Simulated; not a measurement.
AgI, DFT, PBEsol, PAW with the program's default frozen-core files, scalar-relativistic, run on 1 thread of Intel(R) Xeon(R) Platinum 8375C CPU @ 2.90GHz (Ice Lake) on a shared host.

The cell is COD entry 1509387, as deposited and not checked against the literature; nothing was relaxed. The listed cell was then made from it by scaling, straining or moving an atom.

Command: `dft run input.yaml --threads 1 --pin off --max-ram 6144MiB --backend cpu --events-out ev --progress --plain --runs-dir out`

```yaml
crystal:
  lattice:
    - [4.58, 0.0458, 0.0458]
    - [0.0458, 4.58, 0.0458]
    - [0.06, 0.06, 6.0]
  atoms:
    - { symbol: Ag, position: [0.0, 0.0, 0.0] }
    - { symbol: Ag, position: [0.5, 0.5, 0.0] }
    - { symbol: I, position: [0.5, 0.0, 0.3] }
    - { symbol: I, position: [0.0, 0.5, 0.7] }
kpoints:
  mp_grid: { grid: [5, 5, 4] }
scf:
  occupations: { method: fermi_dirac, width: 0.01 }
hamiltonian:
  xc: pbesol
  pseudopotentials: { kind: paw }
output:
  forces: true
  stress: true
  eigenvalues: true
  efg: { contact_densities: true }
```

Q: How large is the problem that the program sets up?

A: 33 irreducible k-points, 2461 plane waves at Γ, 44 bands.

Q: Estimate the wall time and the peak memory.

A: 9.2 s of wall time for 7 SCF iterations, with a peak of 0.53 GiB. Times on shared machines scatter by tens of per cent.

Q: And the same cell and mesh by crystal-made all-electron datasets, asked for forces, stress, eigenvalues, efg, on the same hardware?

A: 13 s, peak memory 0.64 GiB.
